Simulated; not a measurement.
## ZrN: competing structures

Theory: DFT PBE, scalar-relativistic, plane waves, PAW. Settings: cutoff 420 eV, Γ-centred meshes no coarser than 0.19 Å⁻¹ for metals and 0.3 Å⁻¹ for insulators (2π included), Gaussian smearing.

These are static lattice energies at zero pressure. The comparison covers the computed candidates alone. For metals, differences of a few meV/atom aren't resolved. No run is spin-polarised.

```
#               started from         space group  atoms  V (Å³/atom)  ΔE (meV/atom)  gap on mesh (eV)
1              database cell     Fm-3m (No. 225)      2         12.1              0              0.00
2              database cell  P6_3/mmc (No. 194)      4         12.1             47              0.00
3          MnP type, changed  P6_3/mmc (No. 194)      4         12.6            351              0.00
4  CuAu (L1_0) type, changed     Pm-3m (No. 221)      2         11.4            901              0.00
```

The lowest structure: Space group Fm-3m (No. 225), cubic, a = 4.595 Å. Zr has 6 N at 2.30 Å; N is coordinated by 6 Zr at 2.30 Å. Its energy against the elements is -1.73 eV/atom. Energies over the elements count from the lowest elemental structures computed at the same level (N₂ as a molecule), with no empirical corrections.

```
Zr N
1.0
     0.00000    2.29734    2.29734
     2.29734    0.00000    2.29734
     2.29734    2.29734    0.00000
Zr N
1 1
Cartesian
  2.2973 2.2973 2.2973
  0.0000 0.0000 0.0000
```

The second: Space group P6_3/mmc (No. 194), hexagonal, a = 3.193 Å, c = 5.495 Å. Around Zr lie 6 N at 2.30 Å; N is coordinated by 6 Zr at 2.30 Å.

Time and hardware: 18 of the runs behind this (inputs of 2 to 6 atoms) took 4 to 91 s of wall time each (median 25 s), on 1 to 2 threads of various Arm Neoverse and Intel Xeon processors (where recorded). Among them: PBE relaxation (2 atoms), 25 s on one thread; PBE cell relaxation (15 runs, 2 to 6 atoms), 5.3 to 91 s each on 1 to 2 threads. The times give a sense of scale, and aren't a controlled comparison. Some hosts were shared with other jobs. The program was a development build.
